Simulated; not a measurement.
Sn2Ir under changes of volume

One of the cells (21.217 Å³/atom); the others are scaled copies at fixed shape and fractional positions:

```
Ir Sn
1.0
     0.00000    3.16900    3.16900
     3.16900    0.00000    3.16900
     3.16900    3.16900    0.00000
Ir Sn
1 2
Direct
  0.00000 0.00000 0.00000
  0.75000 0.75000 0.75000
  0.25000 0.25000 0.25000
```

```yaml
Program: an electronic-structure code
Functional: PBEsol
Potentials_or_basis: built-in PAW
Cutoff: "420 eV (not typed: the program's choice for these potentials)"
k_mesh: 7 × 7 × 7
Occupations: fermi-dirac, width 0.05 eV
Spin: no spin polarisation
```

| volume (Å³/atom) | energy over the lowest point (meV/atom) | pressure (GPa) |
| --- | --- | --- |
| 19.944 | 36.84 | 9.8 |
| 20.368 | 15.76 | 6.2 |
| 20.792 | 3.87 | 3.0 |
| 21.217 | 0.00 | 0.2 |
| 21.641 | ? | ? |
| 22.065 | 11.86 | -4.2 |
| 22.490 | 25.66 | -6.0 |

Task: What does the run at 21.641 Å³/atom give?

Result: Energy over the lowest point 3.03 meV/atom; pressure -2.2 GPa.

Worked out: A Birch-Murnaghan fit of order 3 (a polynomial in V^(-2/3)) to the other rows has its minimum at 21.23 Å³/atom with B0 = V·E''(V) = 128 GPa and B' = 6.8. It gives 3.01 meV/atom at 21.641 Å³/atom, against the run's 3.03, and -dE/dV = -2.3 GPa, against -2.2.

Energies are extrapolated to zero smearing.

Caveats: the PAW data sets come from PBE, with cores solved anew for the run's functional, which leaves a small shift of forces and pressure.

Run times: 7 timed runs behind this (PBEsol single point; inputs of 3 atoms) needed 0.47 to 0.65 s of wall time each (median 0.52 s), on 2 threads of AMD EPYC 9R45 (Zen 5). Launch command: `dft run input.yaml --threads 2 --pin off --max-ram 5632MiB --backend cpu --events-out ev --progress --plain --runs-dir out`. The hosts were shared with other jobs. The program was a development build.
